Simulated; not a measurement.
## K2ZnP2O7: what each run costs

Cell: 48 atoms, space group P4_2/mnm, a = 7.858 Å, b = 7.858 Å, c = 11.322 Å, α = 90.00°, β = 90.00°, γ = 90.00°.

All runs are DFT with the program on 1 thread of Intel Xeon Platinum 8259CL CPU @ 2.50GHz (Skylake/Cascade Lake) (x86_64; 16 cores open to the job, memory cap 3.0 GiB, no GPU), a shared host.

**Question.** Rank the runs by wall time, shortest first.
A. single point at relaxed positions, r2SCAN, 500 eV, 3×3×2 k-points, smearing 0.02 eV
B. single point, PBE, 420 eV, 3×3×2 k-points, smearing 0.02 eV
C. relaxation of the ions, PBE, 420 eV, 3×3×2 k-points, smearing 0.02 eV

**Answer.** B (1.7 min, 1.4 GiB), A (3.3 min, 2.7 GiB), C (6.8 min, 1.7 GiB).
